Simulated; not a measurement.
**How much do the gradients of AlN with Cr replacing Al depend on the method?**

Cell: a supercell of AlN (wurtzite type, P6_3mc) built from a structure deposited in the COD, with the ions relaxed around the defect (PBE).

```xyz
48
Lattice="9.3390 0.0000 0.0000 -3.1130 5.3919 0.0000 0.0000 0.0000 9.9620" Properties=species:S:1:pos:R:3 pbc="T T T"
Cr   -0.0096    1.8127   -0.0480
Al   -0.0010    1.8023    4.9863
Al   -1.5698    4.5019    0.0117
Al   -1.5573    4.4943    4.9707
Al    3.1155    1.7974    0.0020
Al    3.1158    1.7997    4.9761
Al    1.5749    4.5151    0.0045
Al    1.5615    4.4965    4.9768
Al    6.2245    1.7957    0.0035
Al    6.2277    1.7971    4.9767
Al    4.6710    4.4669    0.0046
Al    4.6726    4.4895    4.9749
Al    1.5557    0.9040    2.4863
Al    1.5665    0.8932    7.4549
Al    0.0045    3.6092    2.4856
Al    0.0042    3.6171    7.4650
Al    4.6717    0.9037    2.4908
Al    4.6732    0.9013    7.4730
Al    3.1123    3.5936    2.4904
Al    3.1162    3.5923    7.4716
Al    7.7805    0.8916    2.4848
Al    7.7730    0.8833    7.4613
Al    6.2290    3.5937    2.4920
Al    6.2311    3.5906    7.4673
N    -0.0058    1.8084    1.9131
N    -0.0020    1.8029    6.9067
N    -1.5580    4.4994    1.9089
N    -1.5587    4.4924    6.8683
N     3.1132    1.7970    1.9036
N     3.1174    1.7971    6.8753
N     1.5634    4.5020    1.9055
N     1.5659    4.4975    6.8762
N     6.2293    1.7981    1.9039
N     6.2284    1.7960    6.8760
N     4.6709    4.4853    1.9053
N     4.6747    4.4832    6.8734
N     1.5533    0.9044    4.3933
N     1.5918    0.8740    9.3509
N     0.0029    3.5969    4.3923
N     0.0126    3.6883    9.3630
N     4.6711    0.9010    4.3898
N     4.6776    0.9163    9.3724
N     3.1146    3.5953    4.3895
N     3.1097    3.5837    9.3721
N     7.7871    0.8985    4.3929
N     7.7272    0.8353    9.3575
N     6.2285    3.5926    4.3891
N     6.2344    3.5862    9.3703
```

Atom numbers follow the list; atoms alike are taken as one site, whose name carries the number of the first.

First run. Method: Kohn–Sham DFT, PBE, plane waves and PAW, scalar-relativistic, collinear spin, 420 eV cutoff, Γ-centred 3×4×2 k-points, Fermi–Dirac smearing 0.01 eV. Start moments as typed (μB): 3 on each Cr, none on the rest.

```
site  atom  V_zz (10²¹ V/m²)     η  m (μB)
  Cr     1              7.33  0.74    2.18
 Al3     3             -0.70  0.38    0.01
 Al5     5              0.45  0.87    0.00
 Al7     7              0.53  0.88    0.00
Al11    11              0.53  0.92    0.00
Al14    14              0.68  0.31    0.00
Al15    15              0.66  0.20    0.00
Al16    16              0.62  0.49    0.00
Al21    21              0.66  0.29    0.00
 N25    25              1.33  0.30   -0.01
 N38    38              1.11  0.65    0.00
 N40    40             -0.91  0.37    0.01
 N46    46             -0.88  0.69    0.01
 N48    48             -0.14  0.06    0.00
```

Second run. The same atoms and settings, except that a Hubbard term is added (U = 3.5 eV on Cr d).

**Question.** Given the first result, estimate the second.

**Answer.** 

```
site  atom   V_zz     η  change of V_zz  m (μB)
  Cr     1   8.72  0.67           +1.39    2.34
 Al3     3  -0.66  0.57           +0.04    0.00
 Al5     5   0.50  0.69           +0.05    0.00
 Al7     7   0.56  0.88           +0.03    0.00
Al11    11   0.55  0.97           +0.02    0.00
Al14    14   0.62  0.36           -0.06    0.00
Al15    15   0.66  0.12            0.00    0.00
Al16    16   0.56  0.55           -0.06    0.00
Al21    21   0.66  0.17            0.00    0.00
 N25    25   1.30  0.41           -0.03   -0.03
 N38    38   1.19  0.72           +0.08   -0.03
 N40    40  -1.32  0.33           -0.41   -0.01
 N46    46  -1.21  0.55           -0.33   -0.01
 N48    48  -0.14  0.25            0.00    0.00
```

The largest change of V_zz along a kept axis is on Cr, from 7.33 to 8.72. In per cent, |V_zz| changes by +19 on Cr, -10 to +5 on Al, -2 to +46 on N (all sites that start above 0.5). Where |V_zz| stays above 0.1 and the axes keep their order, η moves most on Al3, from 0.38 to 0.57. On N37 (not in the table) the largest principal value lies along another axis in the second run, so the two V_zz can't be compared directly. The table leaves out 34 of the 48 sites, with |V_zz| up to 0.81; their tensors move by 0.06 at most along any direction. The statements above cover all sites. The absolute magnetisation of the cell goes from 3.2 to 3.4 μB.

The defect repeats with the cell of 48 atoms, so it feels its images: sites between two images don't show the values beside a lone defect, and zeros or small values of η there can come from the images' arrangement. Al and N carry a gradient in the pure host already, so the values there aren't the defect's effect alone.
For the first run: The centre was started off its lattice site, so that it could distort. With a gap of 0.1 eV on this mesh, small gradients can still move by 0.1 × 10²¹ V/m² or more as the k-mesh gets denser.
For the second run: The cell keeps the host's lattice, where the PBE+U pressure is 5 GPa.

Of two timed runs behind this (inputs of 48 atoms), the shorter needed 5.9 min of wall time and the longer 11 min, on 4 threads of Arm Neoverse V2 or Intel Xeon Platinum 8259CL (Skylake/Cascade Lake). Launch command: `dft run input.yaml --threads 4 --pin off --max-ram 10240MiB --backend cpu --events-out ev --progress --plain --runs-dir out`. The machines were shared, so the times are rough. The program was a development build.
